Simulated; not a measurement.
The system is CuO (Tenorite).

```
Cu O
1.0
     2.34185   -1.71130    0.00000
     2.34185    1.71130    0.00000
    -0.85003    0.00000    5.05787
Cu O
2 2
Cartesian
  0.7459 -0.8557 2.5289
  1.1709 0.8557 0.0000
  1.7043 0.2793 3.7934
  2.1293 -0.2793 1.2645
```

| Item | Value |
| --- | --- |
| Program | unnamed code |
| Task | relaxation of cell and atoms |
| Functional | revPBE |
| Dispersion | D3(BJ) |
| Potentials or basis | built-in PAW |
| Cutoff | 420 eV (not typed: the program's choice for these potentials) |
| k mesh | 10 × 10 × 5 |
| Occupations | fermi-dirac, width 0.05 eV |
| Spin | no spin polarisation |

At the start: volume 10.13 Å³/atom.

Q: Where does the relaxation end?

A: It ends after 25 steps and the volume is 10.87 Å³/atom (+7.2 %); space group P4_2/mmc (No. 131, to 0.05 Å).

Step by step:
```csv
step,energy change (eV),largest force (eV/Å),volume (Å³)
1,0.0000,0.2142,40.54
2,-0.0083,0.1898,40.92
3,-0.0239,0.0894,41.61
4,-0.0263,0.0162,42.10
5,-0.0297,0.0012,42.10
6,-0.0295,0.0005,42.20
7,-0.0295,0.0002,42.21
8,-0.0476,0.0014,42.21
9,-0.0540,0.0035,42.72
10,-0.0546,0.0202,43.19
11,-0.0556,0.0018,43.04
12,-0.0555,0.0002,43.07
13,-0.0651,0.0007,43.07
14,-0.0679,0.0034,43.28
15,-0.0681,0.0010,43.36
16,-0.0681,0.0002,43.37
17,-0.0713,0.0009,43.37
18,-0.0722,0.0044,43.45
19,-0.0721,0.0030,43.46
20,-0.0730,0.0034,43.46
21,-0.0733,0.0018,43.46
22,-0.0732,0.0015,43.47
23,-0.0733,0.0014,43.47
24,-0.0734,0.0003,43.48
25,-0.0735,0.0002,43.48
```

Final structure:
```
Cu O
1.0
     2.05221   -2.04362    0.15824
     2.05221    2.04362    0.15824
    -0.40313    0.00000    5.15243
Cu O
2 2
Direct
  0.50000 0.00000 0.50000
  0.00000 0.50000 0.00000
  0.49966 0.50034 0.75000
  0.50034 0.49966 0.25000
```

Caveat: the plane-wave basis is chosen anew once the cell has moved, so the energies of steps on either side of that aren't comparable; the pressure holds a Pulay correction of +0.6 GPa for the finite cutoff; the run has no spin polarisation; pairwise dispersion overbinds metals, which lowers pressure and volume; the PAW data sets come from PBE, with cores solved anew for the run's functional, which leaves a small shift of forces and pressure.

Cost: a run of the revPBE+D3(BJ) cell relaxation behind this (4 atoms in its input) took 2.1 min of wall time on 2 threads of Intel Xeon Platinum 8259CL (Skylake/Cascade Lake), with a peak memory of 0.52 GiB. Launch command: `dft run input.yaml --threads 2 --pin off --max-ram 5120MiB --backend cpu --events-out ev --progress --plain --runs-dir out`. The host was shared, so the time is rough. The program was a development build.
